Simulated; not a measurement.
Level of theory: DFT PBE, scalar-relativistic, plane waves, PAW. Settings: cutoff 420 eV, Γ-centred meshes spaced at most about 0.3 Å⁻¹, and about 0.25 Å⁻¹ or finer for metals (2π included), Gaussian smearing. No spin polarisation.

These are static total energies at zero pressure.

Compare these two cells of SiB₃, each relaxed at this level.

1.

```
Si B
1.0
     2.47532    1.42913    5.24241
    -2.47532    1.42913    5.24241
     0.00000   -2.85826    5.24241
Si B
3 9
Direct
  0.95263 0.43460 0.95263
  0.43460 0.95263 0.95263
  0.95263 0.95263 0.43460
  0.02588 0.67594 0.02588
  0.21476 0.60043 0.21476
  0.67594 0.02588 0.02588
  0.60043 0.21476 0.21476
  0.02588 0.02588 0.67594
  0.21476 0.21476 0.60043
  0.77728 0.36895 0.77728
  0.77728 0.77728 0.36895
  0.36895 0.77728 0.77728
```

2.

```
Si B
1.0
     3.13337    1.80905    4.35142
    -3.13337    1.80905    4.35142
     0.00000   -3.61811    4.35142
Si B
4 12
Cartesian
  0.0000 0.0000 5.3851
  0.0000 0.0000 7.6692
  0.0000 0.0000 2.5915
  0.0000 0.0000 10.4627
  0.0000 -2.0005 3.0719
  -1.7325 1.0002 3.0719
  1.7325 1.0002 3.0719
  -1.6893 0.9753 4.8340
  0.0000 -1.9507 4.8340
  1.6893 0.9753 4.8340
  1.7325 -1.0002 9.9823
  0.0000 2.0005 9.9823
  -1.7325 -1.0002 9.9823
  -1.6893 -0.9753 8.2202
  1.6893 -0.9753 8.2202
  0.0000 1.9507 8.2202
```

Problem. Which would you expect to be lower, and how large is the difference?

Solution. Cell 2 is lower, by 113 meV/atom. Cell 1 has space group R3m (No. 160), 9.3 Å³/atom and no gap on its mesh; cell 2 has space group R-3m (No. 166), 9.2 Å³/atom and no gap. Counting B atoms around Si (those within 1.25 times the shortest such distance or 1.15 times the sum of covalent radii; a slash parts the counts of unlike sites), cell 1 has Si 4 and cell 2 has Si 3/6. Cell 1 holds Si–Si units of three or more atoms (shortest 2.39 Å) and B–B nets (shortest 1.73 Å); cell 2 holds Si–Si pairs (shortest 2.28 Å) and B–B bonds in all directions (shortest 1.76 Å). Even the lower one lies +0.30 eV/atom against the reference forms of the elements (uncorrected), so neither is stable at this level. Both come from invented guesses. The lowest form computed isn't among them: it has space group Imma (No. 74), 10.3 Å³/atom, is reached from a Materials Project cell and lies 0.34 eV/atom below the best shown.

Cells relaxed within their symmetry can be saddle points. Some structure types and database cells were kept out of the candidates from the start, so a known form may be missing.

The preference for cell 2 probably comes from its boron framework. Boron has fewer valence electrons than orbitals and gains from multicentre bonding in linked three-dimensional cages, which the stacked nets of cell 1 provide less well. The paired silicon atoms in cell 2 also each bind three borons and one silicon, close to silicon's usual fourfold bonding. Density can't explain the order, since the two cells have nearly equal volumes and the much lower Imma form is the roomiest of the three.

The cages in cell 2 are not the closed B₁₂ icosahedra typical of boron-rich solids, which suggests why it still lies far above the Imma form. That space group matches the known β-SiB₃, where icosahedra are joined through a silicon network, and the energies put this form slightly below the elements, in keeping with its existence as a real compound. The margin is small, however, so the comparison doesn't settle whether it resists decomposition into other silicon borides.
